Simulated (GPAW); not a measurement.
Runs of GPAW 26.7.0 on Rh. The structure is cubic, space group Fm-3m (No. 225). Conventional cell: a = 3.796 Å, b = 3.796 Å, c = 3.796 Å, α = 90.00°, β = 90.00°, γ = 90.00°. Rh (site symmetry m-3m) is surrounded by 12 Rh at 2.68 Å. 

```csv
task,level,potentials or basis,spin,cell,k mesh,smearing,optimizer,fmax,max steps,target pressure,convergence,gap on the mesh (eV),pressure (GPa)
relaxation of cell and atoms,RPBE+D3(BJ),"the program's PAW data sets (release 1.2.1) made for this functional, pw",off,relaxed to -2 GPa,12 × 12 × 12,fermi-dirac 0.05 eV,FIRE,0.02 eV/Å,40,-2 GPa,density=1e-05 forces=0.0001,none,-2.2
single point,PBE,"GPAW PAW data sets (gpaw-data 1.2.1), pw",off,as given,12 × 12 × 12,gaussian 0.026 eV,-,-,-,-,-,none,9.2
single point,PBE,"GPAW PAW data sets (gpaw-data 1.2.1), pw",off,as given,12 × 12 × 12,gaussian 0.018 eV,-,-,-,-,-,none,9.2
relaxation of cell and atoms,PBE+D3(BJ),"GPAW PAW data sets (gpaw-data 1.2.1), pw",off,relaxed,12 × 12 × 12,fermi-dirac 0.05 eV,BFGS,0.02 eV/Å,60,-,density=1e-05 forces=0.0001,none,0.0
band structure,r2SCAN,"GPAW PAW data sets (gpaw-data 1.2.1), pw","SOC, no magnetisation",as given,9 × 9 × 9,fermi-dirac 0.05 eV,-,-,-,-,-,-,5.9
relaxation of cell and atoms,PBEsol+D4,"PAW data sets generated in the run's folder for this functional, pw",off,relaxed to -2 GPa,12 × 12 × 12,fermi-dirac 0.05 eV,BFGS,0.05 eV/Å,60,-2 GPa,density=1e-05 forces=0.0001,none,-1.8
band structure,r2SCAN,"GPAW PAW data sets (gpaw-data 1.2.1), pw",off,as given,12 × 12 × 12,fermi-dirac 0.05 eV,-,-,-,-,-,-,(a)
single point,PBE,"GPAW PAW data sets (gpaw-data 1.2.1), pw",off,as given,12 × 12 × 12,gaussian 0.025 eV,-,-,-,-,-,none,9.2
```

Alike in all rows: cutoff (eV) 600.

Q: Fill in the values left out.

A: (a) 5.6.

Caveats: the real-space grid changes only in steps as the cell moves (some runs); pairwise dispersion overbinds metals, which lowers pressure and volume (some runs); the PAW data sets were made with another functional, which shifts forces and pressure a little (some runs); spin-orbit coupling was added after a scalar SCF, so levels and gaps hold it while energy, forces, pressure and moments don't (some runs); this program's spin-orbit splittings come out too wide for heavy elements (some runs).

A k mesh can miss the band edges, and rows without SOC leave out spin-orbit coupling on Rh.

A gap of «none» marks a metal or a gap under the smearing width.

Wall times: PBE single point (3 runs), 7.8 to 11 s each; PBE+D3(BJ) cell relaxation, 15 s; PBEsol+D4 cell relaxation, 19 s; r2SCAN band structure (2 runs), 24 to 34 s each; RPBE+D3(BJ) cell relaxation, 65 s. They ran on one thread of Intel Xeon Platinum 8488C (Sapphire Rapids). Each time covers all that its run computed. The hosts were shared, so the times are rough.
